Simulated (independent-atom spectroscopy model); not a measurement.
La₇Ni₁₆: microprobe k-ratios

Material: La₇Ni₁₆, density 8.374 g/cm³ (from a DFT-relaxed cell). Simulated microprobe data: single-scattering Monte Carlo (8000 tracks, Dirac elastic cross sections, Joy-Luo stopping), k-ratios against notional pure-element standards, absorption on the way out, no fluorescence or Coster-Kronig feeding. H to Be give no line.

Beam 20 keV at normal incidence, take-off angle 40°.

| line | mass share (%) | k-ratio | k / mass fraction | escaping fraction | mean depth (nm) |
| --- | --- | --- | --- | --- | --- |
| La Lα | 50.9 | 0.467 | 0.92 | 0.91 | 290 |
| Ni Kα | 49.1 | 0.507 | 1.03 | 0.92 | 260 |

Run: 0.71 s of CPU time on 1 thread of Intel(R) Xeon(R) Processor @ 2.60GHz (shared host), peak memory 0.87 GiB. The time includes the standards where they had not yet been cached.
